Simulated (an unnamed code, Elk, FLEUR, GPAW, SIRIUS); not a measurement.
## Fitting the LDA energy curve of Ta

```
Ta
1.0
    -1.65128    1.65128    1.65128
     1.65128   -1.65128    1.65128
     1.65128    1.65128   -1.65128
Ta
1
Direct
  0.00000 0.00000 0.00000
```

The cell was scaled at fixed shape and fractions and run with SIRIUS, all-electron FP-LAPW, apw+lo standard; LDA, k mesh 11 × 11 × 11 on the cell of 1 atom, fermi-dirac occupations of 0.05 eV, no spin polarisation, no spin-orbit coupling. Energies are those that the program minimises, any entropy of the smearing included. For a metal such a mesh isn't converged to the digits shown.

| V (Å³/atom) | energy over the lowest row (meV/atom) |
| --- | --- |
| 16.9297 | 2.38 |
| 17.2899 | 0.00 |
| 17.6501 | 7.94 |
| 18.0104 | 24.95 |
| 18.3706 | ? |
| 18.7308 | 83.46 |
| 19.0910 | 122.78 |

**Question.** Fit the third-order Birch-Murnaghan form, give V0, B0 and B′, and predict the energy left open.

**Answer.** With y = (V0/V)^(2/3), E = E0 + (9 V0 B0/16) [(y - 1)³ B′ + (y - 1)² (6 - 4y)]. Least squares through the rows shown give V0 = 17.1893 Å³/atom, E0 = -0.45 meV, B0 = 226.6 GPa (1 eV/Å³ = 160.218 GPa) and B′ = 4.38, with a largest miss of 0.11 meV, so B0 and B′ are loose. At V = 18.3706 the form with these constants gives 50.51 meV; the run gave 50.48 meV an atom. Other set-ups at this level, from all their volumes (Å³/atom, GPa): Elk, all-electron APW+lo, large basis: V0 17.197, B0 226.6; FLEUR, all-electron, FLAPW: V0 17.188, B0 228.5; GPAW, PAW data sets generated for this functional: V0 17.201, B0 227.6; the unnamed code, all-electron LAPW, scalar-relativistic: V0 17.196, B0 226.3. Measured modulus: 194 GPa (arxiv:1910.08312), so the fit lies +16.8 % from it. The runs are for a static lattice.

The fit reproduces the omitted energy closely, but that point lies between computed volumes, so the agreement shows that the curve is smooth and not that LDA describes tantalum accurately. The metal's stiffness comes from its partly filled 5d band, in which mainly bonding states are occupied and resist a change of volume. LDA overbinds such a metal, giving too small an equilibrium volume and, with it, too high a modulus: 226.6 GPa against the measured 194 GPa. Because B′ is positive, the same energy curve would be softer at a larger volume, which suggests that much of the excess stiffness follows from the volume error and not from a separate failure to describe the elastic response. The other set-ups differ among themselves by far less than they do from the measured modulus, so the functional is a likelier main cause than the basis or the treatment of the core. Only one computed volume lies below the fitted minimum, so the curve gives little support for extrapolation to strong compression.

Wall-clock times: LDA equation of state in the unnamed code, 37 s on one thread, on Arm Neoverse V1 or Intel Xeon Platinum 8488C (Sapphire Rapids). The times give a sense of scale. The hosts were shared, so the times are rough. The unnamed code was a development build.
